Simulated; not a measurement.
AlGaAs2: phonons with PBEsol

The system is AlGaAs2.

```
CELL_PARAMETERS angstrom
2.00566 1.15797 6.54588
-2.00566 1.15797 6.54588
0.00000 -2.31594 6.54588
ATOMIC_POSITIONS crystal
As 0.37473 0.37473 0.37473
As 0.87516 0.87516 0.87516
Ga 0.49987 0.49987 0.49987
Al 0.00024 0.00024 0.00024
```

The cell comes from a database or a generator and needn't be the stable form of this composition.

| Item | Value |
| --- | --- |
| Program | unnamed code |
| Task | phonons |
| Functional | PBEsol |
| Potentials or basis | built-in PAW |
| Cutoff | 420 eV (not typed: the program's choice for these potentials) |
| k mesh | 8 × 8 × 8 |
| Occupations | fixed |
| Spin | no spin polarisation |

- Band gap on the k mesh: 0.81 eV, direct
- Electronic dielectric tensor (diagonal): 11.72, 11.72, 11.47
- Born charges (mean of the diagonal): As -2.16, -2.13; Ga +2.19; Al +2.10 e
- Highest phonon frequency at Γ, LO-TO splitting left out: 358 cm⁻¹
- Static dielectric tensor (diagonal): 13.72, 13.72, 13.55

Levels at points of the mesh, in eV from the valence-band top:
| k point | band 21 | band 22 | band 23 | band 24 | band 25 | band 26 |
| --- | --- | --- | --- | --- | --- | --- |
| (0.00, 0.00, 0.00) | -0.02 | 0.00 | 0.00 | 0.81 | 1.84 | 3.97 |
| (0.00, 0.00, -0.50) | -2.89 | -1.87 | -1.78 | 2.21 | 2.38 | 4.81 |
| (0.00, -0.50, 0.00) | -2.89 | -1.87 | -1.78 | 2.21 | 2.38 | 4.81 |
| (0.00, -0.50, -0.50) | -2.42 | -0.98 | -0.98 | 1.21 | 1.38 | 2.12 |
| (-0.50, -0.50, 0.00) | -2.42 | -0.98 | -0.98 | 1.21 | 1.38 | 2.12 |
| (-0.50, -0.50, -0.50) | -0.73 | -0.45 | -0.45 | 1.57 | 2.29 | 4.62 |

Phonon frequencies in cm⁻¹ (negative: imaginary):
```csv
q point,frequencies
"(0.000, 0.000, 0.000)",0 0 0 64 64 206 241 253 253 354 354 358
```

Electronic dielectric tensor:
```
11.72  0.00  0.00
 0.00 11.72  0.00
 0.00  0.00 11.47
```

Born effective charge tensors (e):
atom 1, As
```
-2.11  0.00  0.00
 0.00 -2.11  0.00
 0.00  0.00 -2.25
```
atom 2, As
```
-2.15  0.00  0.00
 0.00 -2.15  0.00
 0.00  0.00 -2.09
```
atom 3, Ga
```
2.21 0.00 0.00
0.00 2.21 0.00
0.00 0.00 2.14
```
atom 4, Al
```
2.05 0.00 0.00
0.00 2.05 0.00
0.00 0.00 2.20
```

Static dielectric tensor, electrons and zone-centre modes:
```
13.72  0.00  0.00
 0.00 13.72  0.00
 0.00  0.00 13.55
```

It took 12 min on 2 threads of AMD EPYC 7R43 64-Core Processor (Zen 3), on a shared host, peak memory 2 GiB.

 A k mesh can miss the band edges.
